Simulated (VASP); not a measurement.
# HgS (P3_221) in VASP: equation of state

How stiff is HgS in PBEsol, and what volume does it want? The cell is scaled to several volumes.

Everything below comes from runs of VASP 6.6.1. Logs are shortened: lines on timing, memory, paths and dates and some standing lists are left out, and cuts for length are marked.

### 1 The crystal as given

It takes space group P3_221 (No. 154, trigonal). Conventional cell: a = 4.145 Å, b = 4.145 Å, c = 9.496 Å, α = 90.00°, β = 90.00°, γ = 120.00°. Hg (site symmetry 2) has 2 S at 2.37 Å as nearest neighbours. S (site symmetry 2) has 2 Hg at 2.37 Å as nearest neighbours.

Measurements of this composition are mostly on another form, of space group No. 152.

### 2 Equation of state, PBEsol, 22.14 Å³/atom (volume scaled by 0.94)

INCAR reads:

```
SYSTEM = HgS
  PREC = Accurate
  ENCUT = 520
  EDIFF = 1E-7
  ISMEAR = -1
  SIGMA = 0.05
  LREAL = .False.
  LASPH = .True.
  NELM = 80
  ALGO = Normal
  ISIF = 2
  LWAVE = .False.
  LCHARG = .False.
  GGA = PS
  NBANDS = 36
  KPAR = 2
```

KPOINTS reads:

```
regular mesh
0
Gamma
  8 8 3
  0 0 0
```

POSCAR reads:

```
HgS
1.0
    4.0603844206      0.0000000000      0.0000000000
   -2.0301922103      3.5163960574      0.0000000000
    0.0000000000      0.0000000000      9.3021496884
Hg S
3 3
Direct
    0.2802000000      0.2802000000      0.0000000000
    0.0000000000      0.7198000000      0.3333333333
    0.7198000000      0.0000000000      0.6666666667
    0.5111000000      0.5111000000      0.5000000000
    0.0000000000      0.4889000000      0.8333333333
    0.4889000000      0.0000000000      0.1666666667
```

Potentials or basis: VASP PAW PBE potentials, release 64 (Hg, S).

On the command line:

```
$ cat potpaw_PBE.64/Hg/POTCAR potpaw_PBE.64/S/POTCAR > POTCAR
$ mpirun -np 2 vasp_std > vasp.out
```

OUTCAR:

```text
SYSTEM = HgS
   PREC = Accurate
   ENCUT = 520
   EDIFF = 1E-7
   ISMEAR = -1
   LREAL = .False.
   LASPH = .True.
   NELM = 80
   ISIF = 2
   GGA = PS

 Found     25 irreducible k-points:

 Following reciprocal coordinates:
            Coordinates               Weight
  0.000000  0.000000  0.000000      1.000000
  0.125000  0.000000  0.000000      6.000000
  0.250000  0.000000  0.000000      6.000000
  0.375000  0.000000  0.000000      6.000000
  0.500000  0.000000  0.000000      3.000000
  0.125000  0.125000  0.000000      6.000000
   k-points           NKPTS =     25   k-points in BZ     NKDIM =     25   number of bands    NBANDS=     36
   number of dos      NEDOS =    301   number of ions     NIONS =      6
   total plane-waves  NPLWV =  63000
   dimension x,y,z NGX =    30 NGY =   30 NGZ =   70
   dimension x,y,z NGXF=    60 NGYF=   60 NGZF=  140
   ions per type =               3   3
   NGX,Y,Z   is equivalent  to a cutoff of  12.28, 12.28, 12.51 a.u.
   NGXF,Y,Z  is equivalent  to a cutoff of  24.57, 24.57, 25.02 a.u.
 SYSTEM =  HgS
   PREC   = accura    normal or accurate (medium, high low for compatibility)
   ISTART =      0    job   : 0-new  1-cont  2-samecut
   ICHARG =      2    charge: 1-file 2-atom 10-const
   ISPIN  =      1    spin polarized calculation?
   LNONCOLLINEAR =      F non collinear calculations
   LSORBIT =      F    spin-orbit coupling
   LASPH  =      T    aspherical Exc in radial PAW
   ENCUT  =  520.0 eV  38.22 Ry    6.18 a.u.   7.55  7.55 17.30*2*pi/ulx,y,z
   NELM   =     80;   NELMIN=  2; NELMDL= -5     # of ELM steps
   EDIFF  = 0.1E-06   stopping-criterion for ELM
   LREAL  =      F    real-space projection
   EDIFFG = 0.1E-05   stopping-criterion for IOM
   NSW    =      0    number of steps for IOM
   IBRION =     -1    ionic relax: 0-MD 1-quasi-New 2-CG
   NFREE  =      0    steps in history (QN), initial steepest desc. (CG)
   ISIF   =      2    stress and relaxation
   ISYM   =      2    0-nonsym 1-usesym 2-fastsym
   POTIM  = 0.5000    time-step for ionic-motion
   TEBEG  =    0.0;   TEEND  =   0.0 temperature during run
   PSTRESS=    0.0 pullay stress
   NELECT =      54.0000    total number of electrons
   NUPDOWN=      -1.0000    fix difference up-down
   EMIN   =  10.00;   EMAX   =-10.00  energy-range for DOS
   EFERMI =   0.00;   METHOD = LEGACY
   ISMEAR =    -1;   SIGMA  =   0.05  broadening in eV -4-tet -1-fermi 0-gaus
   EFERMI_NEDOS =   21; number of points for ismear=-14 and -15
   IALGO  =     38    algorithm
   IMIX   =      4    mixing-type and parameters
     AMIX     =   0.40;   BMIX     =  1.00
     AMIX_MAG =   1.60;   BMIX_MAG =  1.00
  volume/ion in A,a.u.               =      22.14       149.38
  Fermi-wavevector in a.u.,A,eV,Ry     =   1.212802  2.291864 20.012664  1.470889
  Thomas-Fermi vector in A             =   2.348275
   LORBIT       =      0    0 simple, 1 ext, 2 COOP (PROOUT), +10 PAW based schemes
   GGA     = PS    functional components
   LHFCALC =     F    Hartree Fock is set to
   AEXX    =    0.0000 exact exchange contribution
   IVDW    =     0    specifies the selected vdW correction
   LEPSILON=     F    determine dielectric tensor
   LRPA    =     F    only Hartree local field effects (RPA)
 non-spin polarized calculation
  energy-cutoff  :      520.00
  volume of cell :      132.82
 maximum number of plane-waves:      3595
   NGX = 15   NGY = 15   NGZ = 35

 number of electron      53.9999996 magnetization

 Free energy of the ion-electron system (eV)
  ---------------------------------------------------
  ext. energy  EPLUGINS =         0.00000000
  ---------------------------------------------------
  free energy    TOTEN  =       -15.56859488 eV

  energy without entropy =      -15.56859486  energy(sigma->0) =      -15.56859487

 E-fermi :   3.6858     XC(G=0): -10.2892

 val. band max:        2.8719188500   @ k =   0.0000   0.0000   0.3333
 cond. band min:       4.4299513844   @ k =   0.0000   0.0000   0.0000
 fundamental gap:      1.5580325344
 Fermi energy:         3.6858275926

 k-point     1 :       0.0000    0.0000    0.0000
  band No.  band energies     occupation
      1     -10.9999      2.00000
      2      -9.8884      2.00000
      3      -9.8884      2.00000
      4      -4.8370      2.00000
      5      -4.8370      2.00000
      6      -4.3536      2.00000
[... 28 lines left out ...]
     35       9.3978      0.00000
     36      10.4045      0.00000

 k-point     2 :       0.1250    0.0000    0.0000
  band No.  band energies     occupation
      1     -10.9150      2.00000
      2      -9.8771      2.00000
      3      -9.8500      2.00000
      4      -4.8884      2.00000
      5      -4.8592      2.00000
      6      -4.3407      2.00000
[... 28 lines left out ...]
     35       9.3682      0.00000
     36      10.2699      0.00000

 k-point     3 :       0.2500    0.0000    0.0000
  band No.  band energies     occupation
      1     -10.6960      2.00000
      2      -9.8548      2.00000
      3      -9.7538      2.00000
      4      -4.9328      2.00000
      5      -4.8612      2.00000
      6      -4.3161      2.00000
[... 28 lines left out ...]
     35       9.4614      0.00000
     36       9.9814      0.00000

 k-point     4 :       0.3750    0.0000    0.0000
  band No.  band energies     occupation
      1     -10.4529      2.00000
      2      -9.8377      2.00000
      3      -9.6543      2.00000
      4      -4.9159      2.00000
      5      -4.8195      2.00000
      6      -4.3339      2.00000
[... 28 lines left out ...]
     35       9.9075      0.00000
     36      10.2067      0.00000

 k-point     5 :       0.5000    0.0000    0.0000
  band No.  band energies     occupation
      1     -10.3435      2.00000
      2      -9.8309      2.00000
      3      -9.6130      2.00000
      4      -4.8893      2.00000
      5      -4.7880      2.00000
      6      -4.3533      2.00000
[... 28 lines left out ...]
     35       9.9477      0.00000
     36      10.2001      0.00000

 k-point     6 :       0.1250    0.1250    0.0000
  band No.  band energies     occupation
      1     -10.7625      2.00000
      2      -9.8539      2.00000
      3      -9.7896      2.00000
      4      -4.9208      2.00000
      5      -4.8746      2.00000
      6      -4.2649      2.00000
[... 28 lines left out ...]
     35       9.5608      0.00000
     36       9.9098      0.00000

 [... further k-points ...]

------------------------ aborting loop because EDIFF is reached ----------------------------------------

  FORCE on cell =-STRESS in cart. coord.  units (eV):
  Direction    XX          YY          ZZ          XY          YZ          ZX
  --------------------------------------------------------------------------------------
  -------------------------------------------------------------------------------------
  Total        4.5687100      4.5687100      5.9792555     -0.0000000     -0.0000000      0.0000000
  in kB       55.1132361     55.1132361     72.1289203     -0.0000000     -0.0000000      0.0000000
  external PRESSURE =      60.7851308 kB  Pullay stress =       0.0000000 kB

 VOLUME and BASIS-vectors are now :
 -----------------------------------------------------------------------------
  energy-cutoff  :      520.00
  volume of cell :      132.82
      direct lattice vectors                 reciprocal lattice vectors
     4.060384421  0.000000000  0.000000000     0.246282100  0.142191036  0.000000000
    -2.030192210  3.516396057  0.000000000     0.000000000  0.284382073  0.000000000
     0.000000000  0.000000000  9.302149688     0.000000000  0.000000000  0.107502033

 POSITION                                       TOTAL-FORCE (eV/Angst)
 -----------------------------------------------------------------------------------
      0.56886      0.98529      0.00000         0.030069      0.052081     -0.000000
     -1.46133      2.53110      3.10072         0.030069     -0.052081      0.000000
      2.92266      0.00000      6.20143        -0.060138      0.000000     -0.000000
      1.03763      1.79723      4.65107        -0.437348     -0.757509     -0.000000
     -0.99256      1.71917      7.75179        -0.437348      0.757509     -0.000000
      1.98512      0.00000      1.55036         0.874696      0.000000      0.000000
 -----------------------------------------------------------------------------------
    total drift:                                0.000004      0.000007      0.000000

  FREE ENERGIE OF THE ION-ELECTRON SYSTEM (eV)
  ---------------------------------------------------
  free  energy   TOTEN  =       -15.5685948759 eV

  energy  without entropy=      -15.5685948633  energy(sigma->0) =      -15.56859487
```

stdout:

```text
POSCAR found type information on POSCAR HgS
 POSCAR found :  2 types and       6 ions
 scaLAPACK will be used
 -----------------------------------------------------------------------------
|                                                                             |
|                                                                             |
|     You enforced a specific xc type in the INCAR file but a different       |
|     I HOPE YOU KNOW WHAT YOU ARE DOING!                                     |
|                                                                             |
 -----------------------------------------------------------------------------

 LDA part: xc-table for (Slater+PW92), standard interpolation
 POSCAR, INCAR and KPOINTS ok, starting setup
 FFT: planning ... GRIDC
 FFT: planning ... GRID_SOFT
 FFT: planning ... GRID
 WAVECAR not read
 entering main loop
```

It took 81 s on 2 MPI ranks of Intel Xeon 6975P-C (Granite Rapids), shared host; peak memory 0.28 GiB.

What came out:

```
Free energy            : -15.5686 eV
Pressure               : 6.1 GPa
Largest force          : 0.875 eV/Å
Band gap on the k mesh : 1.56 eV, indirect (least direct gap 1.61 eV)
```

Caveat: the PAW data sets were made with another functional, which shifts forces and pressure a little; spin-orbit coupling is left out, which moves the levels of the heavy elements; an odd mesh through Γ misses points on the zone boundary, where band edges often lie.

### 3 Equation of state, PBEsol, 22.61 Å³/atom (volume scaled by 0.96)

INCAR is that of step 2.

KPOINTS is that of step 2.

Edit POSCAR of step 2 so:

```diff
@@ -2,5 +2,5 @@
 1.0
-    4.0603844206      0.0000000000      0.0000000000
-   -2.0301922103      3.5163960574      0.0000000000
-    0.0000000000      0.0000000000      9.3021496884
+    4.0889796192      0.0000000000      0.0000000000
+   -2.0444898096      3.5411602258      0.0000000000
+    0.0000000000      0.0000000000      9.3676599431
 Hg S
```

Potentials or basis: VASP PAW PBE potentials, release 64 (Hg, S).

On the command line:

```
$ cat potpaw_PBE.64/Hg/POTCAR potpaw_PBE.64/S/POTCAR > POTCAR
$ mpirun -np 2 vasp_std > vasp.out
```

Wall time 84 s (2 MPI ranks of Intel Xeon 6975P-C (Granite Rapids), shared host); peak memory 0.28 GiB.

Results (log left out):

```
Free energy            : -15.6601 eV
Pressure               : 4.2 GPa
Largest force          : 0.653 eV/Å
Band gap on the k mesh : 1.49 eV, indirect (least direct gap 1.53 eV)
```

Caveat: the PAW data sets were made with another functional, which shifts forces and pressure a little; spin-orbit coupling is left out, which moves the levels of the heavy elements; an odd mesh through Γ misses points on the zone boundary, where band edges often lie.

### 4 Equation of state, PBEsol, 23.08 Å³/atom (volume scaled by 0.98)

INCAR is that of step 3.

KPOINTS is that of step 3.

Edit POSCAR of step 3 so:

```diff
@@ -2,5 +2,5 @@
 1.0
-    4.0889796192      0.0000000000      0.0000000000
-   -2.0444898096      3.5411602258      0.0000000000
-    0.0000000000      0.0000000000      9.3676599431
+    4.1171803698      0.0000000000      0.0000000000
+   -2.0585901849      3.5655827923      0.0000000000
+    0.0000000000      0.0000000000      9.4322665360
 Hg S
```

On the command line:

```
$ cat potpaw_PBE.64/Hg/POTCAR potpaw_PBE.64/S/POTCAR > POTCAR
$ mpirun -np 2 vasp_std > vasp.out
```

Run time: 71 s. Hardware: 2 MPI ranks of Intel Xeon 6975P-C (Granite Rapids), shared host; peak memory 0.29 GiB.

Results (log left out):

```
Free energy            : -15.7200 eV
Pressure               : 2.5 GPa
Largest force          : 0.449 eV/Å
Band gap on the k mesh : 1.43 eV, indirect (least direct gap 1.46 eV)
```

Caveat: the PAW data sets were made with another functional, which shifts forces and pressure a little; spin-orbit coupling is left out, which moves the levels of the heavy elements; an odd mesh through Γ misses points on the zone boundary, where band edges often lie.

### 5 Equation of state, PBEsol, 24.02 Å³/atom (volume scaled by 1.02)

INCAR is that of step 4.

KPOINTS is that of step 4.

Edit POSCAR of step 4 so:

```diff
@@ -2,5 +2,5 @@
 1.0
-    4.1171803698      0.0000000000      0.0000000000
-   -2.0585901849      3.5655827923      0.0000000000
-    0.0000000000      0.0000000000      9.4322665360
+    4.1724511311      0.0000000000      0.0000000000
+   -2.0862255656      3.6134486756      0.0000000000
+    0.0000000000      0.0000000000      9.5588892500
 Hg S
```

On the command line:

```
$ cat potpaw_PBE.64/Hg/POTCAR potpaw_PBE.64/S/POTCAR > POTCAR
$ mpirun -np 2 vasp_std > vasp.out
```

Wall time 58 s (2 MPI ranks of Intel Xeon 6975P-C (Granite Rapids), shared host); peak memory 0.3 GiB.

Results (log left out):

```yaml
Free_energy: -15.7586 eV
Pressure: -0.4 GPa
Largest_force: 0.087 eV/Å
Band_gap_on_the_k_mesh: 1.32 eV, indirect (least direct gap 1.34 eV)
```

Caveat: the PAW data sets were made with another functional, which shifts forces and pressure a little; spin-orbit coupling is left out, which moves the levels of the heavy elements; an odd mesh through Γ misses points on the zone boundary, where band edges often lie.

### 6 Equation of state, PBEsol, 24.49 Å³/atom (volume scaled by 1.04)

INCAR is that of step 5.

KPOINTS is that of step 5.

Edit POSCAR of step 5 so:

```diff
@@ -2,5 +2,5 @@
 1.0
-    4.1724511311      0.0000000000      0.0000000000
-   -2.0862255656      3.6134486756      0.0000000000
-    0.0000000000      0.0000000000      9.5588892500
+    4.1995457288      0.0000000000      0.0000000000
+   -2.0997728644      3.6369132855      0.0000000000
+    0.0000000000      0.0000000000      9.6209616987
 Hg S
```

Potentials or basis: VASP PAW PBE potentials, release 64 (Hg, S).

On the command line:

```
$ cat potpaw_PBE.64/Hg/POTCAR potpaw_PBE.64/S/POTCAR > POTCAR
$ mpirun -np 2 vasp_std > vasp.out
```

Run time: 60 s. Hardware: 2 MPI ranks of Intel Xeon 6975P-C (Granite Rapids), shared host; peak memory 0.3 GiB.

The run converged. Its results:

```yaml
Free_energy: -15.7433 eV
Pressure: -1.6 GPa
Largest_force: 0.072 eV/Å
Band_gap_on_the_k_mesh: 1.26 eV, indirect (least direct gap 1.28 eV)
```

Caveat: the PAW data sets were made with another functional, which shifts forces and pressure a little; spin-orbit coupling is left out, which moves the levels of the heavy elements; an odd mesh through Γ misses points on the zone boundary, where band edges often lie.

### 7 Equation of state, PBEsol, 24.96 Å³/atom (volume scaled by 1.06)

INCAR is that of step 6.

KPOINTS is that of step 6.

Edit POSCAR of step 6 so:

```diff
@@ -2,5 +2,5 @@
 1.0
-    4.1995457288      0.0000000000      0.0000000000
-   -2.0997728644      3.6369132855      0.0000000000
-    0.0000000000      0.0000000000      9.6209616987
+    4.2262951489      0.0000000000      0.0000000000
+   -2.1131475745      3.6600789629      0.0000000000
+    0.0000000000      0.0000000000      9.6822433617
 Hg S
```

On the command line:

```
$ cat potpaw_PBE.64/Hg/POTCAR potpaw_PBE.64/S/POTCAR > POTCAR
$ mpirun -np 2 vasp_std > vasp.out
```

Wall time 67 s (2 MPI ranks of Intel Xeon 6975P-C (Granite Rapids), shared host); peak memory 0.3 GiB.

The run converged. Its results:

| Property | Result |
| --- | --- |
| Free energy | -15.7082 eV |
| Pressure | -2.6 GPa |
| Largest force | 0.219 eV/Å |
| Band gap on the k mesh | 1.21 eV, indirect (least direct gap 1.23 eV) |

Caveat: the PAW data sets were made with another functional, which shifts forces and pressure a little; spin-orbit coupling is left out, which moves the levels of the heavy elements; an odd mesh through Γ misses points on the zone boundary, where band edges often lie.

### 8 Equation of state, PBEsol

Potentials or basis: VASP PAW PBE potentials, release 64 (Hg, S).

This step only gathers the single runs of the series.

What came out:

| Property | Result |
| --- | --- |
| Equilibrium volume | 23.92 Å³/atom |
| Bulk modulus at fixed shape and positions | 65 GPa |
| Pressure derivative of the bulk modulus | 5.0 |

Energy against volume, from the lowest point:
| volume (Å³/atom) | energy (meV/atom) |
| --- | --- |
| 22.136 | 31.67 |
| 22.607 | 16.42 |
| 23.078 | 6.44 |
| 23.549 | 1.13 |
| 24.020 | 0.00 |
| 24.491 | 2.56 |
| 24.962 | 8.40 |

Caveat: the cell was scaled at fixed shape and fractional positions, which overstates the stiffness of a crystal with free parameters, most of all of layers and chains; the PAW data sets were made with another functional, which shifts forces and pressure a little. The run has no spin-orbit coupling, so splittings on Hg are missing.
